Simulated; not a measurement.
BP under changes of volume

One of the cells (11.643 Å³/atom); the others are scaled copies at fixed shape and fractional positions:

```
CELL_PARAMETERS angstrom
3.18832 0.00000 0.00000
-1.59416 2.76116 0.00000
0.00000 0.00000 5.29007
ATOMIC_POSITIONS crystal
P 0.33333 0.66667 0.37459
P 0.66667 0.33333 0.87459
B 0.33333 0.66667 0.00041
B 0.66667 0.33333 0.50041
```

Measurements of this composition are mostly on another form, of space group No. 216.

| Quantity | Value |
| --- | --- |
| Program | unnamed code |
| Functional | PBE |
| Potentials or basis | built-in PAW |
| Cutoff | 420 eV (not typed: the program's choice for these potentials) |
| k mesh | 10 × 10 × 5 |
| Occupations | fermi-dirac, width 0.05 eV |
| Spin | no spin polarisation |

```csv
volume (Å³/atom),energy over the lowest point (meV/atom),pressure (GPa),gap on the mesh (eV),largest force (eV/Å)
10.944,31.71,13.4,0.91,0.044
11.177,15.38,9.1,1.00,0.030
11.410,5.01,5.2,1.09,0.017
11.643,0.04,1.7,1.17,0.005
11.876,0.00,-1.6,1.22,0.007
12.108,?,?,?,?
12.341,12.88,-7.1,1.28,0.028
```

**Question.** What does the run at 12.108 Å³/atom give?

**Answer.** Energy over the lowest point 4.41 meV/atom; pressure -4.5 GPa; gap on the mesh 1.25 eV; largest force 0.017 eV/Å.

Worked out: A Birch-Murnaghan fit of order 3 (a polynomial in V^(-2/3)) to the other rows has its minimum at 11.76 Å³/atom with B0 = V·E''(V) = 163 GPa and B' = 3.8 at fixed shape and positions, which overstates the stiffness. It gives 4.40 meV/atom at 12.108 Å³/atom, against the run's 4.41, and -dE/dV = -4.5 GPa, against -4.5. A parabola through the other rows of the gap, of slope 1.67 eV per unit of ln V there, gives 1.26 eV, against the run's 1.25.

Energies are extrapolated to zero smearing.

Caveats: odd divisions of the mesh miss points on the zone boundary, where band edges often lie, so the gap on the mesh can be too wide.

A mesh can miss the band edges.

Timing: 7 timed runs behind this (PBE single point; inputs of 4 atoms) needed 0.97 to 1.5 s of wall time each (median 1.1 s), on 2 threads of Arm Neoverse V2. Launch command: `dft run input.yaml --threads 2 --pin off --max-ram 5120MiB --backend cpu --events-out ev --progress --plain --runs-dir out`. The hosts were shared with other jobs. The program was a development build.
